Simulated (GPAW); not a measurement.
Crystal: NbMoW.

```xyz
3
Lattice="0.0000 2.2732 6.8082 1.6043 0.0000 6.8082 1.6043 2.2732 0.0000" Properties=species:S:1:pos:R:3 pbc="T T T"
W     1.6043    2.2732    9.0286
Mo    1.6043    2.2732    0.0443
Nb    1.6043    2.2732    4.5435
```

The cell comes from a database or a generator and needn't be the stable form of this composition.

Base run:

* Program: GPAW 26.7.0
* Functional: PBEsol
* Potentials or basis: PAW data sets generated in the run's folder for this functional
* Cutoff: 600 eV
* Basis: pw
* k mesh: 7 × 7 × 7
* Occupations: fermi-dirac, width 0.05 eV
* Spin: no spin polarisation

Its results: pressure -7.3 GPa; largest force 0.185 eV/Å.

Task: The run is repeated on the same cell with these changes: functional from PBEsol to LDA; potentials or basis from PAW data sets generated in the run's folder for this functional to the program's PAW data sets (release 1.2.1) made for this functional. What comes out?

Result: Pressure -12.3 GPa; largest force 0.136 eV/Å.

Not every run made on this cell is shown here.

Wall time of the runs with 3 atoms in the input: LDA band structure, 8.3 min; PBEsol band structure, 9.3 min. They ran on one thread of Arm Neoverse V2. This isn't a like-for-like benchmark. The hosts were shared, so the times are rough.
